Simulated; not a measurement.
**P₃N₅, a database entry at a rescaled volume**

```xyz
16
Lattice="4.0255 2.8921 0.0000 4.0255 -2.8921 0.0000 3.9538 0.0000 -8.1755" Properties=species:S:1:pos:R:3 pbc="T T T"
P     4.0255    0.1053    0.0000
P     6.0024   -0.1053   -4.0877
P     7.8525   -1.7353   -5.6492
P     5.8756    1.7353   -1.5615
P     6.1174    1.6913   -6.5731
P     4.1405   -1.6913   -2.4853
N     2.9627   -0.0174   -5.9763
N     0.9858    0.0174   -1.8885
N     7.2386   -0.9197   -4.4965
N     5.2617    0.9197   -0.4088
N     6.6717    0.6883   -7.6359
N     4.6948   -0.6883   -3.5481
N     8.5413   -0.8618   -6.9737
N     6.5644    0.8618   -2.8859
N     5.4440    0.7809   -5.3304
N     3.4671   -0.7809   -1.2427
```

The numbers come from plane-wave PAW DFT: r2SCAN, no spin polarisation, 500 eV, 5×5×3 Γ-centred k points, fermi-dirac occupations (width 0.1 eV). Nothing was relaxed.

Problem. Where is the largest force?

Solution. The largest is on N7 (and as large on other atoms): 4.94 eV/Å, components (-2.52, -3.64, -2.19). It makes 166° with the line to a nearest neighbour, P3 at 1.49 Å, pointing away from it.

Problem. Which orbitals make up the band edges?

Solution. Within 0.7 eV of the edges, the states project mainly on N p (94 %) below the gap and on P p (50 %), N p (14 %) and N s (12 %) above it.

Problem. Is it stable against the elements?

Solution. -0.37 eV an atom against the elements' usual phases (free molecules for gases, crystals otherwise, with no correction for O₂ or N₂), so it is bound against them; other compounds may still compete. Relaxing would lower it.

Problem. Is the cell too large or too small?

Solution. The pressure is 9.1 GPa (compression positive), so with the atoms held at these fractions the cell would first expand; the forces are large, so a full relaxation may end otherwise. The principal stresses 6.9, 9.2, 11.2 GPa differ, so its shape would change too.

Problem. What is the band gap?

Solution. The gap on the k mesh is 4.29 eV; the mesh may miss the band edges, so the true gap of this level can be smaller.

Origin: a database entry at a rescaled volume. Caveats: an odd or shifted mesh can miss the band edges, so this level's true gap may be smaller; forces this large suggest misplaced atoms in the database entry; atoms or cell far from equilibrium.

The run behind this (16 atoms in its input) took 47 s of wall time on one thread (processor not recorded). The program was a development build.
